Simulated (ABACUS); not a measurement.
**LaGaO3 under changes of volume**

One of the cells (11.987 Å³/atom); the others are scaled copies at fixed shape and fractional positions:

```xyz
5
Lattice="3.9135 0.0000 0.0000 0.0000 3.9135 0.0000 0.0000 0.0000 3.9135" Properties=species:S:1:pos:R:3 pbc="T T T"
La    1.9567    1.9567    1.9567
Ga    0.0000    0.0000    0.0000
O     1.9567    0.0000    0.0000
O     0.0000    0.0000    1.9567
O     0.0000    1.9567    0.0000
```

The cell comes from a database or a generator and needn't be the stable form of this composition.

| Quantity | Value |
| --- | --- |
| Program | ABACUS 3.10.1 |
| Functional | PBE |
| Potentials or basis | PseudoDojo NC SR 0.4.1 PBE standard |
| Cutoff | 1510 eV |
| Density cutoff | 6041 eV |
| Basis | plane waves |
| k mesh | 7 × 7 × 7 |
| Occupations | fermi-dirac, width 0.05 eV |
| Spin | no spin polarisation |

```tsv
volume (Å³/atom)	energy over the lowest point (meV/atom)	pressure (GPa)	gap on the mesh (eV)
11.268	24.96	12.1	3.51
11.508	10.34	7.5	3.49
11.747	2.24	3.4	3.47
11.987	0.00	-0.3	3.44
12.227	?	?	?
12.467	10.72	-6.6	3.10
12.706	22.64	-9.3	2.88
```

Q: What does the run at 12.227 Å³/atom give?

A: Energy over the lowest point 3.01 meV/atom; pressure -3.7 GPa; gap on the mesh 3.34 eV.

Worked out: A Birch-Murnaghan fit of order 3 (a polynomial in V^(-2/3)) to the other rows has its minimum at 11.97 Å³/atom with B0 = V·E''(V) = 177 GPa and B' = 4.4. It gives 2.99 meV/atom at 12.227 Å³/atom, against the run's 3.01, and -dE/dV = -3.6 GPa, against -3.7. A parabola through the other rows of the gap, of slope -7.79 eV per unit of ln V there, gives 3.28 eV, against the run's 3.34.

Energies are extrapolated to zero smearing.

Caveats: there are fewer bands than atomic start orbitals, so a level may be missed at k points of high symmetry; spin-orbit coupling is left out, which moves the levels of the heavy elements; an odd mesh through Γ misses points on the zone boundary, where band edges often lie.

Timing: 7 timed runs behind this (PBE equation of state; inputs of 5 atoms) needed 21 to 31 s of wall time each (median 25 s), on 4 MPI ranks of Intel Xeon Platinum 8559C (Emerald Rapids). Launch command: `OMP_NUM_THREADS=1 mpirun -np 4 abacus > log`. The hosts were shared, so the times are rough.
